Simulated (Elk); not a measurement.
# CuPd (R-3m) in Elk: equation of state, part 2 of 2

Elk 11.2.3 (patched build).

## 5. Equation of state, PBEsol, 13.68 Å³/atom (volume scaled by 1.02)

elk.in

```
tasks
  0

xctype
  22

rgkmax
  10.0

gmaxvr
  20.0

lmaxapw
  10

lmaxo
  10

nrmtscf
  1.5

nxlo
  2

lorbcnd
  .true.

nempty
  8

epspot
  1e-06

epsengy
  1e-05

maxscl
  120

stype
  3

swidth
  0.001837466

tforce
  .true.

sppath
  './'

avec
  2.57673146482 1.48767660489 8.02546977723
  -2.57673146482 1.48767660489 8.02546977723
  0.00000000000 -2.97535320977 8.02546977723

atoms
  2
  'Pd.in'
  1
  0.5000000000 0.5000000000 0.5000000000   0.000 0.000 0.000
  'Cu.in'
  1
  0.0000000000 0.0000000000 0.0000000000   0.000 0.000 0.000

ngridk
  11 11 11
```

Pd.in

```
 'Pd'                                       : spsymb
 'palladium'                                : spname
  -46.0000                                  : spzn
   193991.7927                              : spmass
  0.294884E-06    2.4000    40.2224    500    : rminsp, rmt, rmaxsp, nrmt
  14                                        : nstsp
   1   0   1   2.00000  T                   : nsp, lsp, ksp, occsp, spcore
   2   0   1   2.00000  T
   2   1   1   2.00000  T
   2   1   2   4.00000  T
   3   0   1   2.00000  T
   3   1   1   2.00000  T
   3   1   2   4.00000  T
   3   2   2   4.00000  T
   3   2   3   6.00000  T
   4   0   1   2.00000  F
   4   1   1   2.00000  F
   4   1   2   4.00000  F
   4   2   2   4.00000  F
   4   2   3   6.00000  F
   1                                        : apword
    0.1500   0  F                           : apwe0, apwdm, apwve
   0                                        : nlx
   6                                        : nlorb
   0   2                                    : lorbl, lorbord
    0.1500   0  F                           : lorbe0, lorbdm, lorbve
    0.1500   1  F
   1   2                                    : lorbl, lorbord
    0.1500   0  F                           : lorbe0, lorbdm, lorbve
    0.1500   1  F
   2   2                                    : lorbl, lorbord
    0.1500   0  F                           : lorbe0, lorbdm, lorbve
    0.1500   1  F
   0   2                                    : lorbl, lorbord
    0.1500   0  F                           : lorbe0, lorbdm, lorbve
   -3.1379   0  T
   1   2                                    : lorbl, lorbord
    0.1500   0  F                           : lorbe0, lorbdm, lorbve
   -1.8352   0  T
   2   2                                    : lorbl, lorbord
    0.1500   0  F                           : lorbe0, lorbdm, lorbve
   -0.1522   0  T
```

Cu.in

```
 'Cu'                                       : spsymb
 'copper'                                   : spname
  -29.0000                                  : spzn
   115837.2717                              : spmass
  0.371391E-06    2.2100    42.9740    500    : rminsp, rmt, rmaxsp, nrmt
  10                                        : nstsp
   1   0   1   2.00000  T                   : nsp, lsp, ksp, occsp, spcore
   2   0   1   2.00000  T
   2   1   1   2.00000  T
   2   1   2   4.00000  T
   3   0   1   2.00000  T
   3   1   1   2.00000  F
   3   1   2   4.00000  F
   3   2   2   4.00000  F
   3   2   3   6.00000  F
   4   0   1   1.00000  F
   1                                        : apword
    0.1500   0  F                           : apwe0, apwdm, apwve
   0                                        : nlx
   5                                        : nlorb
   0   2                                    : lorbl, lorbord
    0.1500   0  F                           : lorbe0, lorbdm, lorbve
    0.1500   1  F
   1   2                                    : lorbl, lorbord
    0.1500   0  F                           : lorbe0, lorbdm, lorbve
    0.1500   1  F
   2   2                                    : lorbl, lorbord
    0.1500   0  F                           : lorbe0, lorbdm, lorbve
    0.1500   1  F
   1   2                                    : lorbl, lorbord
    0.1500   0  F                           : lorbe0, lorbdm, lorbve
   -2.6152   0  T
   2   2                                    : lorbl, lorbord
    0.1500   0  F                           : lorbe0, lorbdm, lorbve
   -0.1918   0  T
```

Potentials or basis: APW+lo converged.

The run is started by

```bash
$ OMP_NUM_THREADS=2 elk
```

INFO.OUT:

```text
┌─────────────────────────┐
│ Elk code version 11.2.3 │
└─────────────────────────┘

All units are atomic (Hartree, Bohr, etc.)

┌─────────────────────────────────────────────────┐
│ Ground-state run starting from atomic densities │
└─────────────────────────────────────────────────┘

Lattice vectors :
   2.576731465       1.487676605       8.025469777
  -2.576731465       1.487676605       8.025469777
   0.000000000      -2.975353210       8.025469777

Reciprocal lattice vectors :
   1.219216165      0.7039147808      0.2609685365
  -1.219216165      0.7039147808      0.2609685365
  0.7264051420E-17  -1.407829562      0.2609685365

Unit cell volume      :    184.5862760
Brillouin zone volume :    1.343817205

Muffin-tin inner radius fraction :   0.1000000000E-01

Nuclei treated as point charges

Species : 1 (Pd)
 parameters loaded from : Pd.in
 name : palladium
 nuclear charge    :   -46.00000000
 electronic charge :    46.00000000
 atomic mass :    193991.7927
 muffin-tin radius :    2.400000000
 number of radial points in muffin-tin :    749
 inner part over the whole radius :   0.9805818681E-02
 number on inner part of muffin-tin    :    537
 approximate nuclear radius :   0.8586907259E-04
 number of mesh points to nuclear radius :    280
 atomic positions (lattice), magnetic fields (Cartesian) :
[... 206 lines left out ...]
 valence                     :    35.00000000
 interstitial                :    2.602175175
 muffin-tins (core leakage)
  species : 1 (Pd)
   atom 1                    :    44.61897405     ( -0.2298296341E-05)
  species : 2 (Cu)
   atom 1                    :    27.77885077     (  0.4608903494E-03)
 total in muffin-tins        :    72.39782483
 total calculated charge     :    74.99954590
 total charge                :    75.00000000
 error                       :   0.4540979967E-03

RMS change in Kohn-Sham potential (target) :   0.5995329725E-08 (  0.1000000000E-05)
Absolute change in total energy (target)   :   0.3302870027E-05 (  0.1000000000E-04)

Convergence targets achieved

┌──────────────────┐
│ Loop number : 20 │
└──────────────────┘

Energies :
 Fermi                       :     0.31357189415352
 sum of occupied eigenvalues :     -3957.5554061680
 electron kinetic            :      6949.1476112739
 core electron kinetic       :      6591.5612690002
 Coulomb                     :     -13439.476080641
 Coulomb potential           :     -10633.572706318
 nuclear-nuclear             :     -917.68190364824
 electron-nuclear            :     -14436.919890354
 Madelung                    :     -8122.6897274818
 xc potential                :     -273.13031112356
 exchange                    :     -203.61205144384
 correlation                 :     -4.3769079649506
 electron entropic           :    -0.23696330676032E-03
 total energy                :     -6698.3176657392
[... 9 lines left out ...]
Charges :
 core                        :    40.00000000
 valence                     :    35.00000000
 interstitial                :    2.602175177
 muffin-tins (core leakage)
  species : 1 (Pd)
   atom 1                    :    44.61897405     ( -0.2298293200E-05)
  species : 2 (Cu)
   atom 1                    :    27.77885078     (  0.4608903494E-03)
 total in muffin-tins        :    72.39782482
 total calculated charge     :    74.99954590
 total charge                :    75.00000000
 error                       :   0.4540980001E-03

┌──────────────────────────────┐
│ Self-consistent loop stopped │
└──────────────────────────────┘

Warning : core states of species 2 leak from the muffin-tin :   0.4608903494E-03

Wrote STATE.OUT

Warning : forces can be off the total's slope at a low rgkmax or by a GGA

Forces :
 species :    1 (Pd)
  atom :    1
   Hellmann-Feynman          :     0.00000000    0.00000000   -0.00000000
   IBS                       :    -0.00000000    0.00000000    0.00000000
   total force               :     0.00000000    0.00000000   -0.00000000
   total magnitude           :     0.00000000
 species :    2 (Cu)
  atom :    1
   Hellmann-Feynman          :     0.00000000    0.00000000    0.00000000
   IBS                       :     0.00000000   -0.00000000   -0.00000000
   total force               :     0.00000000   -0.00000000    0.00000000
   total magnitude           :     0.00000000
```

stdout:

```text
┌─────────────────────────────────┐
│ Elk code version 11.2.3 started │
└─────────────────────────────────┘

Info(readinput): the functional depends on the density's gradient
 twice the muffin-tin radial points are taken where nrmtscf is not given

┌──────────────────┐
│ Current task : 0 │
└──────────────────┘

Info(findsymcrys): atomic basis shift (lattice) :
  0.5000000000      0.5000000000      0.5000000000
See GEOMETRY.OUT for new atomic positions

┌──────────────────┐
│ Elk code stopped │
└──────────────────┘
```

Results:

```yaml
Free_energy: -182270.5092 eV
Band_gap_on_the_k_mesh: none (metal or under the smearing width)
Density_of_states_at_the_Fermi_level: 0.73 states/eV per cell
```

Caveat: some core charge leaks from the spheres.

## 6. Equation of state, PBEsol, 13.94 Å³/atom (volume scaled by 1.04)

Changes to elk.in since step 5:

```diff
@@ -52,5 +52,5 @@
 avec
-  2.57673146482 1.48767660489 8.02546977723
-  -2.57673146482 1.48767660489 8.02546977723
-  0.00000000000 -2.97535320977 8.02546977723
+  2.59346395616 1.49733711312 8.07758467755
+  -2.59346395616 1.49733711312 8.07758467755
+  0.00000000000 -2.99467422661 8.07758467755
```

Pd.in is that of step 5.

Cu.in is that of step 5.

Potentials or basis: APW+lo converged.

The run is started by

```bash
$ OMP_NUM_THREADS=2 elk
```

Hardware: 2 threads of Arm Neoverse V1, shared host.

It converged, with:

| Property | Result |
| --- | --- |
| Free energy | -182270.4806 eV |
| Band gap on the k mesh | none (metal or under the smearing width) |
| Density of states at the Fermi level | 0.77 states/eV per cell |

Caveat: some core charge leaks from the spheres.

## 7. Equation of state, PBEsol, 14.21 Å³/atom (volume scaled by 1.06)

Changes to elk.in since step 6:

```diff
@@ -52,5 +52,5 @@
 avec
-  2.59346395616 1.49733711312 8.07758467755
-  -2.59346395616 1.49733711312 8.07758467755
-  0.00000000000 -2.99467422661 8.07758467755
+  2.60998328035 1.50687454934 8.12903564868
+  -2.60998328035 1.50687454934 8.12903564868
+  0.00000000000 -3.01374909887 8.12903564868
```

Pd.in is that of step 6.

Cu.in is that of step 6.

The run is started by

```bash
$ OMP_NUM_THREADS=2 elk
```

It converged, with:

* Free energy: -182270.4434 eV
* Band gap on the k mesh: none (metal or under the smearing width)
* Density of states at the Fermi level: 0.81 states/eV per cell

Caveat: some core charge leaks from the spheres.

## 8. Equation of state, PBEsol

No new run: the results of the series are fitted here.

What came out:

```yaml
Equilibrium_volume: 13.10 Å³/atom
Bulk_modulus_at_fixed_shape_and_positions: 186 GPa
Pressure_derivative_of_the_bulk_modulus: 5.3
```

Energy against volume, from the lowest point:
| volume (Å³/atom) | energy (meV/atom) |
| --- | --- |
| 12.604 | 11.72 |
| 12.872 | 2.29 |
| 13.140 | 0.00 |
| 13.408 | 3.97 |
| 13.676 | 13.44 |
| 13.945 | 27.74 |
| 14.213 | 46.32 |

Caveat: the cell was scaled at fixed shape and fractional positions, which overstates the stiffness of a crystal with free parameters, most of all of layers and chains.
